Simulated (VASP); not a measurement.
Crystal: NbRh.

```
Rh Nb
1.0
     4.51000    0.00000    0.00000
     0.00000    2.81300    0.00000
     0.00000    0.00000    4.80800
Rh Nb
2 2
Direct
  0.75000 0.50000 0.32800
  0.25000 0.50000 0.67200
  0.75000 0.00000 0.81800
  0.25000 0.00000 0.18200
```

Base run:

- Program: VASP 6.6.1
- Functional: r2SCAN
- Potentials or basis: VASP PAW PBE potentials, release 64 (Rh_pv, Nb_sv)
- Cutoff: 520 eV
- k mesh: 5 × 7 × 5
- Occupations: fermi-dirac, width 0.05 eV
- Spin: no spin polarisation

Its results: band gap on the k mesh none (metal or under the smearing width); pressure 6.9 GPa; largest force 0.751 eV/Å.

Q: The run is repeated on the same cell with these changes: hubbard terms from none to Nb d U = 5 eV, Rh d U = 5 eV. What comes out?

A: Band gap on the k mesh none (metal or under the smearing width); pressure 10.7 GPa; largest force 1.143 eV/Å.

Caveats: the PAW data sets were made with another functional, which shifts forces and pressure a little; U without spin polarisation on a metal has little footing (some runs); the U is typed as a test and isn't derived for this compound (some runs).

Wall times with 4 atoms in the input: r2SCAN+U single point, 4.7 min; r2SCAN single point, 6.2 min. They ran on one MPI rank of Intel Xeon Platinum 8375C (Ice Lake). Launch command: `mpirun -np 1 vasp_std > vasp.out`. The times give a sense of scale, and aren't a controlled comparison. The hosts were shared, so the times are rough.
